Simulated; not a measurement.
# Mn3RhN: single run

Run with:

```bash
dft run input.yaml --threads 1 --pin off --max-ram 2560MiB --backend cpu --events-out ev --progress --plain --runs-dir out
```

The input file (plane waves):

```yaml
crystal:
  lattice:
    - [3.89220881, 0.0, 0.0]
    - [0.0, 3.89220881, 0.0]
    - [0.0, 0.0, 3.89220881]
  atoms:
    - { symbol: "N", position: [0.0, 0.0, 0.0] }
    - { symbol: Rh, position: [0.5, 0.5, 0.5] }
    - { symbol: Mn, position: [0.0, 0.5, 0.5] }
    - { symbol: Mn, position: [0.5, 0.0, 0.5] }
    - { symbol: Mn, position: [0.5, 0.5, 0.0] }
  symmetry: { tolerance: 0.0003 }
kpoints:
  mp_grid: { grid: [5, 5, 5], shift: [0, 0, 0] }
magnetization:
  spin_polarized: false
scf:
  occupations: { method: fermi_dirac, width: 0.0319 }
  mixing: { preconditioner: kerker_dos }
hamiltonian:
  pseudopotentials: { kind: paw }
  xc: r2scan
basis:
  ecutwfc: 500
output:
  forces: true
  stress: true
  eigenvalues: true
```

Origin of the cell: a database entry, scaled a little.

Output (shortened):

```
Pseudopotentials: kind: paw
Pseudopotential: N, paw, valence charge 5, recommended cutoff 500 eV (meta_gga), N.paw
Pseudopotential: Rh, paw, valence charge 17, recommended cutoff 500 eV (meta_gga), Rh.paw
Pseudopotential: Mn, paw, valence charge 15, recommended cutoff 500 eV (meta_gga), Mn.paw
Functional definition: r2SCAN
  exchange = r2scan_x(k0 = k0, k1 = k1, a1 = a1)
  correlation = r2scan_c
Crystal: 5 atoms, lattice volume = 58.964 Å³
Basis set: ecut = 500 eV, 1503 PW (Γ), exchange–correlation on 120×120×120 points (64 copies of the dense FFT grid, shifted against one another)
Bands: 41, of which v1, the nominal top of the filled ones, is band 34 counted from 1 (33 counted from 0)
Symmetry: 48 space group operations
[… 11 lines left out …]
Initial density: superposition of atomic densities (neutral atoms: chi_scale 0, normalization atom), corrected by the library's trained network
Functional: x = r2scan, c = r2scan; τ floored in thin density (d = 2e-4 eV/Å³)
SCF iter   1: F=—  HF=-18491.862086 eV  Δρ=6.70e-2  dr2=2.77e0  dr2_τ=4.98e-1
SCF iter   2: F=—  HF=-18491.781105 eV  Δρ=2.67e-2  dr2=2.54e-1  dr2_τ=6.86e-2  defer=4
SCF iter   3: F=—  HF=-18491.764343 eV  Δρ=1.23e-2  dr2=6.14e-2  dr2_τ=3.70e-3  defer=4
SCF iter   4: F=—  HF=-18491.771106 eV  Δρ=9.73e-3  dr2=4.08e-2  dr2_τ=2.55e-3  defer=4
SCF iter   5: F=—  HF=-18491.769681 eV  Δρ=4.51e-3  dr2=1.30e-2  dr2_τ=5.13e-4  defer=4
SCF iter   6: F=—  HF=-18491.771196 eV  Δρ=4.40e-3  dr2=1.02e-2  dr2_τ=1.68e-4  defer=4
SCF iter   7: F=—  HF=-18491.770763 eV  Δρ=8.30e-4  dr2=2.88e-4  dr2_τ=2.15e-5  defer=4
SCF iter   8: F=—  HF=-18491.770824 eV  Δρ=3.74e-4  dr2=9.68e-5  dr2_τ=4.32e-6  defer=4
SCF iter   9: F=—  HF=-18491.770856 eV  Δρ=3.29e-4  dr2=7.15e-5  dr2_τ=1.01e-6  defer=4
SCF iter  10: F=—  HF=-18491.770857 eV  Δρ=9.05e-5  dr2=5.08e-6  dr2_τ=1.59e-7  defer=4
SCF iter  11: F=—  HF=-18491.770860 eV  Δρ=4.48e-5  dr2=6.19e-7  dr2_τ=6.12e-8  defer=4
SCF iter  12: F=—  HF=-18491.770860 eV  Δρ=2.35e-5  dr2=3.78e-7  dr2_τ=1.81e-8  defer=4
SCF iter  13: F=-18491.770860 eV  HF=-18491.770860 eV  Δρ=5.37e-6  dr2=1.36e-8  dr2_τ=2.40e-9
SCF 1 converged in 13 iterations: F = -18491.770860 eV  dr2 = 1.36e-8
SCF converged after 13 iterations
Free energy (F): -18491.770860 eV
Harris-Foulkes:  -18491.770860 eV  (|F-HF|=7.06e-10)
Internal energy: -18491.751999 eV  (E = F + TS)
E sigma→0 (E₀):  -18491.761429 eV
Entropy (-TS):   -0.018862 eV (-3.772 meV/atom)
Fermi energy:    17.509855 eV
--- Per-component energies (eV) ---
  E_band       = -859.667833
  E_kinetic    = 1653.586141
  E_local      = -9140.480661  (includes V_loc(G=0)·N_el)
  E_nonlocal   = 1153.983483
  E_hartree    = 3780.052983
  E_xc         = -610.444389
  E_vxc        = -891.862988  (∫ρ·V_xc dr)
  E_paw        = -7673.210051  (= ΣΔE_a)
  E_vpaw       = -1255.456481  (= ΣTr[D̂ρ^β])
  E_aug_tail   = 0.000710  (compensation charges beyond the density's cutoff)
  E_vtau       = 60.457811  (kinetic-family band-sum trace: ∫τ·v_τ [+ j·A + Jᵃ·Aᵃ] dr)
  E_ewald      = -7653.991560
  E_core_change = -1.248653  (= ΣΔE_core)
  E_smearing   = -0.018862  (= −TS)
  Σ components = -18491.770860   (vs F -18491.770860, Δ=0.00e0)
--- Forces (eV/Å), atoms counted from 1 ---
  atom   1  N      0.000000    -0.000000    -0.000000
  atom   2  Rh     0.000000     0.000000    -0.000000
  atom   3  Mn     0.000000     0.000000     0.000000
  atom   4  Mn    -0.000000    -0.000000     0.000000
  atom   5  Mn     0.000000    -0.000000    -0.000000
  max |Σ_I F_I| component: 0.0 eV/Å
--- Stress (GPa, compression-positive) ---
       82.746942      -0.000000       0.000000
       -0.000000      82.746942       0.000000
        0.000000       0.000000      82.746942
  P = ⅓ Tr σ = 82.7469 GPa (827.469 kbar)
```

Caveats: no spin polarisation, so a magnetic state may lie lower; the k mesh is coarse if the cell is a metal.

It ran for 7 s of wall time on 1 CPU thread(s) of a shared host, from the program's own first density.
